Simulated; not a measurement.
BeF2: levels and charges under dearer methods

A database entry relaxed whole under r2SCAN at zero pressure (I-43m, No. 217):

```
Be F
1.0
    -4.15355    4.15355    4.15355
     4.15355   -4.15355    4.15355
     4.15355    4.15355   -4.15355
Be F
6 12
Direct
  0.50000 0.25000 0.75000
  0.75000 0.50000 0.25000
  0.50000 0.75000 0.25000
  0.25000 0.50000 0.75000
  0.25000 0.75000 0.50000
  0.75000 0.25000 0.50000
  0.69561 0.69561 0.28585
  0.30439 0.59024 0.00000
  0.40976 0.40976 0.71415
  0.59024 0.30439 0.00000
  0.28585 0.69561 0.69561
  0.00000 0.30439 0.59024
  0.71415 0.40976 0.40976
  0.00000 0.59024 0.30439
  0.30439 0.00000 0.59024
  0.69561 0.28585 0.69561
  0.59024 0.00000 0.30439
  0.40976 0.71415 0.40976
```

Its volume is 15.92 Å³ an atom, -7.6 % against the entry's 17.24, a cell as deposited in COD (2008).

Single points on this cell with plane-wave PAW DFT (r2SCAN 500 eV, hybrids 420 eV; fermi-dirac occupations of width 0.020 eV; no moments): r2SCAN on a 6×6×6 Γ-centred mesh; HSE06 on a 4×4×4 Γ-centred mesh; PBE0 on a 4×4×4 Γ-centred mesh.

Task: How do gap, pressure and charges move from level to level?

Result: The runs give:

```tsv
level	gap (eV), or kind	pressure (GPa)	Bader charge of Be (e)	Bader charge of F (e)
r2SCAN	9.14	0.0	+1.79	-0.90
HSE06	10.29	0.2	+1.79	-0.89
PBE0	11.06	0.2	+1.79	-0.89
```

Under r2SCAN the gap is 9.14 eV, over mesh and band path. HSE06 moves it by +1.15 eV and PBE0 by +1.92 eV; PBE0 keeps its exact exchange at long range, which widens the gap over HSE06's by 0.77 eV on their common mesh.

Caveats: the relaxation kept the start's symmetry; HSE06 is read on its mesh and at the zone's corners, PBE0 on its mesh alone; the relaxed cell lies far from the entry, by an error of the functional or of the entry; hybrid pressures are good to a few tenths of a GPa; pressure is positive in compression.

Timing: 4 timed runs behind this (inputs of 18 atoms) took 32 s to 3.3 min of wall time each, on 6 threads of AMD EPYC 7R43 (Zen 3). Launch command: `dft run input.yaml --threads 6 --pin off --max-ram 14336MiB --backend cpu --events-out ev --progress --plain --runs-dir out`. The hosts were shared with other jobs. The program was a development build.
